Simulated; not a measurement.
## Cu2O with Mn replacing Cu: gradients before and after relaxing the atoms

Start: a supercell of Cu2O (cuprite type, Pn-3m) built from a structure deposited in the COD (the entry's cell lengths or inner coordinates differ somewhat from later room-temperature determinations), with all atoms left at the host's positions.

Space group R-3m:H (No. 166); a = 12.0491, c = 7.3785 Å, γ = 120.00°.

| site | Wyckoff | site symmetry | x | y | z |
| --- | --- | --- | --- | --- | --- |
| Mn | 3a | -3m | 0.0000 | 0.0000 | 0.0000 |
| Cu2 | 9e | .2/m | 0.6667 | 0.8333 | 0.3333 |
| Cu5 | 18h | .m | 0.9167 | 0.0833 | 0.3333 |
| Cu6 | 18f | .2 | 0.2500 | 0.2500 | 0.0000 |
| O17 | 6c | 3m | 0.0000 | 0.0000 | 0.7500 |
| O18 | 18h | .m | 0.6667 | 0.8333 | 0.0833 |

One atom of each set is listed; the run and its k-mesh use a cell of 24 atoms with edges of 7.38, 7.38, 7.38 Å.

Method: Kohn–Sham DFT, PBE, plane waves and PAW, scalar-relativistic, collinear spin, 420 eV cutoff, Γ-centred 3×3×3 k-points, Fermi–Dirac smearing 0.01 eV, cell charge +1. Start moments as typed (μB): 5 on each Mn, none on the rest.

The largest force at the start is 0.64 eV/Å. Relaxing the ions at fixed cell moves them by 0.044 Å at most (atom 17, O) and 0.024 Å rms.

```csv
site,moved (Å),first shell before,first shell after,V_zz before (10²¹ V/m²),η before
Mn,0.000,"2 O at 1.84 Å, angle 180°","2 O at 1.89 Å, angle 180°",-17.13,0.00
Cu2,0.000,"2 O at 1.84 Å, angle 180°","2 O at 1.84 Å, angle 180°",-5.01,0.02
Cu5,0.023,"2 O at 1.84 Å, angle 180°","2 O at 1.84–1.85 Å, angle 180°",-4.82,0.13
Cu6,0.029,"2 O at 1.84 Å, angle 180°","2 O at 1.84 Å, angle 179°",-4.77,0.52
O17,0.044,"1 Mn at 1.84 Å, 3 Cu at 1.84 Å","3 Cu at 1.85 Å, 1 Mn at 1.89 Å",-2.13,0.00
O18,0.017,4 Cu at 1.84 Å,4 Cu at 1.84 Å,0.42,0.26
```

Q: How do the gradients change?

A: 

| site | V_zz after | η after | change of V_zz |
| --- | --- | --- | --- |
| Mn | -14.95 | 0.00 | +2.18 |
| Cu2 | -5.14 | 0.01 | -0.13 |
| Cu5 | -4.84 | 0.11 | -0.02 |
| Cu6 | -4.88 | 0.55 | -0.11 |
| O17 | -2.05 | 0.00 | +0.08 |
| O18 | 0.70 | 0.08 | +0.28 |

The largest change of V_zz is on Mn, from -17.13 to -14.95. In per cent, |V_zz| changes by -13 on Mn, 0 to +3 on Cu, -3 on O (all sites that start above 0.5). Where |V_zz| stays above 0.1, η moves most on O18, from 0.26 to 0.08.

The defect repeats with the cell of 24 atoms, so it feels its images: sites between two images don't show the values beside a lone defect, and zeros or small values of η there can come from the images' arrangement. Cu carries a gradient in the pure host already, so the values there aren't the defect's effect alone. A uniform background compensates the cell's charge. Semilocal functionals underestimate gradients at Cu(I) with two or three neighbours, in Cu₂O by a fifth to nearly a half. With a gap of 0.4 eV on this mesh, small gradients can still move by 0.1 × 10²¹ V/m² or more as the k-mesh gets denser.
Before: The neighbours have not yet relaxed around the defect (largest force 0.64 eV/Å), so a real crystal will differ.
After: The relaxation keeps the site symmetry -3m of the start, so the impurity can't leave its site, and an angle of 180° at it is imposed, not found; a start off the site could end lower.

Of two timed runs behind this (inputs of 24 atoms), the shorter took 19 s of wall time and the longer 47 s, on 4 threads of Intel Xeon 6975P-C (Granite Rapids). Launch command: `dft run input.yaml --threads 4 --pin off --max-ram 8192MiB --backend cpu --events-out ev --progress --plain --runs-dir out`. The machines were shared, and the program was a development build.
